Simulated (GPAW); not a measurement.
## RbAu: changing the Hubbard U on Au d

Symmetry: Pm-3m, No. 221, cubic system. The conventional cell has a = 4.098 Å, b = 4.098 Å, c = 4.098 Å, α = 90.00°, β = 90.00°, γ = 90.00°. Au (site symmetry m-3m) has 8 Rb at 3.55 Å as nearest neighbours. Rb (site symmetry m-3m) has 8 Au at 3.55 Å as nearest neighbours.

Kept alike: task band structure; functional PBEsol; k mesh 7 × 7 × 7; occupations fermi-dirac, width 0.05 eV; no spin polarisation. Program: GPAW, PAW data sets generated for this functional, cutoff 600 eV. The mesh is that of the run's cell of 2 atoms. No spin-orbit coupling.

```tsv
Hubbard U on Au d, U (eV)	pressure (GPa)
0	-0.73
1	-0.65
2	-0.57
3	?
4	-0.41
6	-0.25
8	-0.10
```

Pressure is positive in compression; the values hold the error of the finite cutoff, so their zero can differ a little from the energy's minimum. U acts here on a shell without spin polarisation. How U acts hangs on the program's projectors.

Task: Fit the rows shown and predict the run at 3 eV.

Result: A least-squares line through the rows shown is pressure = 0.0791 U - 0.728 (largest miss 0.005); at U = 3 it gives -0.49 GPa. The run gave: pressure -0.49 GPa.

Wall times with 2 atoms in the input: PBEsol+U band structure (6 runs), 84 s to 1.8 min each; PBEsol band structure, 1.8 min. They ran on one thread of Intel Xeon at 2.5 GHz (Skylake/Cascade Lake). The times give a sense of scale, and aren't a controlled comparison. The hosts were shared, so the times are rough.
